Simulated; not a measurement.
# Ta (P6_3/mmc): notebook

The runs below take Ta through single point, equation of state, with LDA.

Everything below comes from runs of the program. Logs are shortened: lines on timing, memory, paths and dates and some standing lists are left out, and cuts for length are marked.

## (1) The structure

The structure is hexagonal, space group P6_3/mmc (No. 194). Conventional cell: a = 2.900 Å, b = 2.900 Å, c = 5.166 Å, α = 90.00°, β = 90.00°, γ = 120.00°. Around Ta (site symmetry -6m2) lie 12 Ta at 2.90 to 3.08 Å.

This isn't the form of Ta at room conditions, which is bcc.

## (2) Single point, LDA, 17.69 Å³/atom (volume scaled by 0.94)

input.yaml

```yaml
crystal:
  lattice:
    - [2.8411641924, 0.0, 0.0]
    - [-1.4205820962, 2.460520367, 0.0]
    - [0.0, 0.0, 5.0608102442]
  atoms:
    - { symbol: Ta, position: [0.3333333333, 0.6666666667, 0.25] }
    - { symbol: Ta, position: [0.6666666667, 0.3333333333, 0.75] }
hamiltonian:
  xc: lda
  pseudopotentials: { kind: paw }
kpoints:
  mp_grid: { grid: [11, 11, 5] }
scf:
  occupations: { method: fermi_dirac, width: 0.05 }
output:
  forces: true
  stress: true
  eigenvalues: true
```

Potentials or basis: built-in PAW.

Run with:

```sh
dft run input.yaml --threads 2 --pin off --max-ram 5632MiB --backend cpu --events-out ev --progress --plain --runs-dir out
```

What it wrote:

```text
Warning: RAYON_NUM_THREADS=2 ignored (pool sized by the plan → 2); use --threads N
Engine: dft, x86_64-unknown-linux-gnu
Pseudopotentials: kind: paw
Pseudopotential: Ta, paw, valence charge 13, recommended cutoff 420 eV (normal), Ta.paw
Functional definition: SPW92
  exchange = slater_x
  correlation = pw_c
Crystal: 2 atoms, lattice volume = 35.379 Å³
Basis set: ecut = 420 eV, 701 PW (Γ)
Bands: 17, of which v1, the nominal top of the filled ones, is band 13 counted from 1 (12 counted from 0)
Symmetry: 24 space group operations
Space group: P63/mmc (ITA 194), of the structure as read, at distance tolerance 3.3e-5 Å
k-points: 48 of 605
Non-local potential: Ta, projectors of the file, l = 0: 3, l = 1: 2, l = 2: 2, l = 3: 1
PAW form: soft (Blöchl's): semilocal exchange-correlation on the pseudo side does not see the compensation charge
PAW frozen core: Ta, regenerated for the run's functional, and the local potential with it (the file was generated under x = pbe(κ = 0.804, μ = 0.2195149727645171), c = pbe(β = 0.06672455060314922))
PAW one-centre angular grid: Ta, 590 points (default); XC on 64 Gauss nodes
Initial density: superposition of atomic densities (neutral atoms: chi_scale 0, normalization atom), corrected by the library's trained network
Initial wavefunctions: pseudopotential atomic-orbital guess
Functional: x = slater, c = lda
SCF iter   1: F=—  HF=-19364.641667 eV  |F-HF|=—  |Δ(HF+E_count)|=         —  Δρ=8.63e-3  dr2=2.30e-2  ethr=1.77e-3  ⟨swp⟩=5.6  Hψ=3782  notcnv=0
preconditioner: auto → Kerker (q_TF=auto, 2.592 Å⁻¹)  [metal: Δε(μ)=0.030 eV  Ē_g=4.757 eV  σ=0.050 eV  W_gap=0.15  n_scr=10 (ndim 8)  ℏωp=19.7 eV  f_vac=0.000  D(μ)=1.87/eV (n_scr^D=22)]
SCF iter   2: F=—  HF=-19364.636625 eV  |F-HF|=—  |Δ(HF+E_count)|=   5.04e-3  Δρ=5.43e-3  dr2=9.79e-3  ethr=8.83e-5  ⟨swp⟩=1.0  Hψ=1201  notcnv=0
SCF iter   3: F=—  HF=-19364.633278 eV  |F-HF|=—  |Δ(HF+E_count)|=   3.35e-3  Δρ=5.47e-4  dr2=6.12e-5  ethr=3.77e-5  ⟨swp⟩=2.0  Hψ=1047  notcnv=0
SCF iter   4: F=—  HF=-19364.633256 eV  |F-HF|=—  |Δ(HF+E_count)|=   2.24e-5  Δρ=1.19e-4  dr2=2.55e-6  ethr=2.35e-7  ⟨swp⟩=2.6  Hψ=1536  notcnv=0
SCF iter   5: F=—  HF=-19364.633255 eV  |F-HF|=—  |Δ(HF+E_count)|=   4.08e-7  Δρ=3.26e-5  dr2=2.01e-7  ethr=9.81e-9  ⟨swp⟩=2.0  Hψ=1039  notcnv=0
SCF iter   6: F=-19364.633255 eV  HF=-19364.633255 eV  |F-HF|=6.77e-10  |Δ(HF+E_count)|=   4.33e-8  Δρ=3.39e-6  dr2=2.04e-9  ethr=3.85e-10  ⟨swp⟩=5.1  Hψ=3254  notcnv=0
SCF 1 converged in 6 iterations: F = -19364.633255 eV  dr2 = 2.04e-9
SCF converged after 6 iterations
Free energy (F): -19364.633255 eV
Harris-Foulkes:  -19364.633255 eV  (|F-HF|=6.77e-10)
Internal energy: -19364.617876 eV  (E = F + TS)
E sigma→0 (E₀):  -19364.625566 eV
Entropy (-TS):   -0.015379 eV (-7.690 meV/atom)
Fermi energy:    19.122115 eV
--- Per-component energies (eV) ---
  E_band       = -203.954866
  E_kinetic    = 734.863160
  E_local      = -1094.862649  (includes V_loc(G=0)·N_el)
  E_nonlocal   = 41.964590
  E_hartree    = 379.633967
  E_xc         = -434.239014
  E_vxc        = -408.871286  (∫ρ·V_xc dr)
  E_paw        = -16298.079402  (= ΣΔE_a)
  E_vpaw       = -236.317073  (= ΣTr[D̂ρ^β])
  E_aug_tail   = 0.000276  (compensation charges beyond the density's cutoff)
  E_ewald      = -2694.416611
  E_core_change = 0.517806  (= ΣΔE_core)
  E_smearing   = -0.015379  (= −TS)
  E_closure    = 0.000000  (closes the sum)
  Σ components = -19364.633255   (vs F -19364.633255, Δ=0.00e0)
--- Forces (eV/Å), atoms counted from 1 ---
  atom   1  Ta    -0.00000000     0.00000000     0.00000000
  atom   2  Ta     0.00000000    -0.00000000    -0.00000000
  max |Σ_I F_I| component: 4.63e-18 eV/Å
--- Stress (GPa, compression-positive) ---
       -0.868470      -0.000000      -0.000000
        0.000000      -0.868470       0.000000
       -0.000000       0.000000       0.895330
  P = ⅓ Tr σ = -0.2805 GPa (-2.805 kbar)
--- Band table (eV; the first three rows and the last of 48) ---
  k-point 0: bands = ["-48.3035", "-48.2247", "-15.3766", "-14.3641", "-14.2404", "-14.2404", "-14.1403", "-14.1403", "10.7494", "14.0121", "18.4286", "19.2910", "19.6559", "19.6559", "20.2650", "20.2650", "22.1918"]
  k-point 1: bands = ["-48.2961", "-48.2322", "-15.2857", "-14.4671", "-14.2309", "-14.2309", "-14.1499", "-14.1499", "11.1183", "13.8624", "18.2560", "18.6958", "19.6141", "19.6141", "20.1178", "20.1178", "22.5464"]
  k-point 2: bands = ["-48.2764", "-48.2520", "-15.0423", "-14.7300", "-14.2060", "-14.2060", "-14.1750", "-14.1750", "12.0893", "13.2103", "17.9336", "17.9572", "19.6316", "19.6316", "19.8283", "19.8283", "23.3461"]
  k-point 47: bands = ["-48.1409", "-48.1384", "-15.2589", "-15.2306", "-15.0078", "-14.9468", "-14.5542", "-14.5267", "16.0311", "16.4011", "17.2494", "17.2920", "18.3907", "18.6636", "20.5477", "21.2032", "24.3527"]
```

It took 0.68 s on 2 threads of Intel Xeon 6975P-C (Granite Rapids), shared host; peak memory 0.33 GiB.

What came out:

| Property | Result |
| --- | --- |
| Free energy | -19364.6333 eV |
| Pressure | -0.3 GPa |
| Band gap on the k mesh | none (metal or under the smearing width) |

Caveat: the PAW data sets come from PBE, with cores solved anew for the run's functional, which leaves a small shift of forces and pressure.

## (3) Single point, LDA, 18.07 Å³/atom (volume scaled by 0.96)

Edit input.yaml of step 2 so:

```diff
@@ -2,5 +2,5 @@
   lattice:
-    - [2.8411641924, 0.0, 0.0]
-    - [-1.4205820962, 2.460520367, 0.0]
-    - [0.0, 0.0, 5.0608102442]
+    - [2.8611730502, 0.0, 0.0]
+    - [-1.4305865251, 2.4778485461, 0.0]
+    - [0.0, 0.0, 5.0964509272]
   atoms:
@@ -19 +19,5 @@
   eigenvalues: true
+  write_density: true
+  write_potential: true
+  elf: true
+  volumetric_format: npy
```

Potentials or basis: built-in PAW.

Run with:

```sh
dft run input.yaml --threads 2 --pin off --max-ram 5632MiB --backend cpu --events-out ev --progress --plain --runs-dir out
```

Wall time 0.85 s (2 threads of Intel Xeon 6975P-C (Granite Rapids), shared host); peak memory 0.33 GiB.

Results (log left out):

- Free energy: -19364.6216 eV
- Pressure: -4.6 GPa
- Band gap on the k mesh: none (metal or under the smearing width)

Caveat: the PAW data sets come from PBE, with cores solved anew for the run's functional, which leaves a small shift of forces and pressure.

## (4) Single point, LDA, 18.44 Å³/atom (volume scaled by 0.98)

Edit input.yaml of step 3 so:

```diff
@@ -2,5 +2,5 @@
   lattice:
-    - [2.8611730502, 0.0, 0.0]
-    - [-1.4305865251, 2.4778485461, 0.0]
-    - [0.0, 0.0, 5.0964509272]
+    - [2.8809059017, 0.0, 0.0]
+    - [-1.4404529508, 2.4949376968, 0.0]
+    - [0.0, 0.0, 5.1315999754]
   atoms:
@@ -19,5 +19 @@
   eigenvalues: true
-  write_density: true
-  write_potential: true
-  elf: true
-  volumetric_format: npy
```

Run with:

```sh
dft run input.yaml --threads 2 --pin off --max-ram 5632MiB --backend cpu --events-out ev --progress --plain --runs-dir out
```

It took 0.73 s on 2 threads of Intel Xeon 6975P-C (Granite Rapids), shared host; peak memory 0.33 GiB.

Results (log left out):

* Free energy: -19364.5907 eV
* Pressure: -8.5 GPa
* Band gap on the k mesh: none (metal or under the smearing width)

Caveat: the PAW data sets come from PBE, with cores solved anew for the run's functional, which leaves a small shift of forces and pressure.

## (5) Single point, LDA, 18.82 Å³/atom

Edit input.yaml of step 4 so:

```diff
@@ -2,5 +2,5 @@
   lattice:
-    - [2.8809059017, 0.0, 0.0]
-    - [-1.4404529508, 2.4949376968, 0.0]
-    - [0.0, 0.0, 5.1315999754]
+    - [2.9003720726, 0.0, 0.0]
+    - [-1.4501860363, 2.5117958953, 0.0]
+    - [0.0, 0.0, 5.166274]
   atoms:
@@ -19 +19,5 @@
   eigenvalues: true
+  write_density: true
+  write_potential: true
+  elf: true
+  volumetric_format: npy
```

Run with:

```sh
dft run input.yaml --threads 2 --pin off --max-ram 5632MiB --backend cpu --events-out ev --progress --plain --runs-dir out
```

It took 1.1 s on 2 threads of Intel Xeon 6975P-C (Granite Rapids), shared host; peak memory 0.33 GiB.

It converged, with:

- Free energy: -19364.5426 eV
- Pressure: -12.0 GPa
- Band gap on the k mesh: none (metal or under the smearing width)

Caveat: the PAW data sets come from PBE, with cores solved anew for the run's functional, which leaves a small shift of forces and pressure.

## (6) Single point, LDA, 19.19 Å³/atom (volume scaled by 1.02)

Edit input.yaml of step 5 so:

```diff
@@ -2,5 +2,5 @@
   lattice:
-    - [2.9003720726, 0.0, 0.0]
-    - [-1.4501860363, 2.5117958953, 0.0]
-    - [0.0, 0.0, 5.166274]
+    - [2.9195803945, 0.0, 0.0]
+    - [-1.4597901972, 2.52843079, 0.0]
+    - [0.0, 0.0, 5.2004887322]
   atoms:
@@ -19,5 +19 @@
   eigenvalues: true
-  write_density: true
-  write_potential: true
-  elf: true
-  volumetric_format: npy
```

Potentials or basis: built-in PAW.

Run with:

```sh
dft run input.yaml --threads 2 --pin off --max-ram 5632MiB --backend cpu --events-out ev --progress --plain --runs-dir out
```

Wall time 0.7 s (2 threads of Intel Xeon 6975P-C (Granite Rapids), shared host); peak memory 0.33 GiB.

The run converged. Its results:

* Free energy: -19364.4789 eV
* Pressure: -15.1 GPa
* Band gap on the k mesh: none (metal or under the smearing width)

Caveat: the PAW data sets come from PBE, with cores solved anew for the run's functional, which leaves a small shift of forces and pressure.

## (7) Single point, LDA, 19.57 Å³/atom (volume scaled by 1.04)

Edit input.yaml of step 6 so:

```diff
@@ -2,5 +2,5 @@
   lattice:
-    - [2.9195803945, 0.0, 0.0]
-    - [-1.4597901972, 2.52843079, 0.0]
-    - [0.0, 0.0, 5.2004887322]
+    - [2.9385392399, 0.0, 0.0]
+    - [-1.46926962, 2.5448496318, 0.0]
+    - [0.0, 0.0, 5.2342590858]
   atoms:
```

Run with:

```sh
dft run input.yaml --threads 2 --pin off --max-ram 5632MiB --backend cpu --events-out ev --progress --plain --runs-dir out
```

Run time: 0.7 s. Hardware: 2 threads of Intel Xeon 6975P-C (Granite Rapids), shared host; peak memory 0.32 GiB.

The run converged. Its results:

- Free energy: -19364.4012 eV
- Pressure: -17.9 GPa
- Band gap on the k mesh: none (metal or under the smearing width)

Caveat: the PAW data sets come from PBE, with cores solved anew for the run's functional, which leaves a small shift of forces and pressure.

## (8) Single point, LDA, 19.95 Å³/atom (volume scaled by 1.06)

Edit input.yaml of step 7 so:

```diff
@@ -2,5 +2,5 @@
   lattice:
-    - [2.9385392399, 0.0, 0.0]
-    - [-1.46926962, 2.5448496318, 0.0]
-    - [0.0, 0.0, 5.2342590858]
+    - [2.957256555, 0.0, 0.0]
+    - [-1.4786282775, 2.5610593022, 0.0]
+    - [0.0, 0.0, 5.2675992145]
   atoms:
```

Run with:

```sh
dft run input.yaml --threads 2 --pin off --max-ram 5632MiB --backend cpu --events-out ev --progress --plain --runs-dir out
```

Run time: 0.75 s. Hardware: 2 threads of Intel Xeon 6975P-C (Granite Rapids), shared host; peak memory 0.33 GiB.

The run converged. Its results:

```yaml
Free_energy: -19364.3109 eV
Pressure: -20.5 GPa
Band_gap_on_the_k_mesh: none (metal or under the smearing width)
```

Caveat: the PAW data sets come from PBE, with cores solved anew for the run's functional, which leaves a small shift of forces and pressure.

## (9) Equation of state, LDA

Potentials or basis: built-in PAW.

No new run: the results of the series are fitted here.

What came out:

- Equilibrium volume: 17.67 Å³/atom (rough: see the caveat)
- Bulk modulus at fixed shape and positions: 215 GPa (rough)

Energy against volume, from the lowest point:
| volume (Å³/atom) | energy (meV/atom) |
| --- | --- |
| 17.689 | 0.00 |
| 18.066 | 5.82 |
| 18.442 | 21.27 |
| 18.819 | 45.35 |
| 19.195 | 77.20 |
| 19.571 | 116.05 |
| 19.948 | 161.19 |

Caveat: the minimum lies near or beyond the end of the volumes run; the cell was scaled at fixed shape and fractional positions, which overstates the stiffness of a crystal with free parameters, most of all of layers and chains. Spin-orbit coupling is left out, which matters for the levels of Ta.
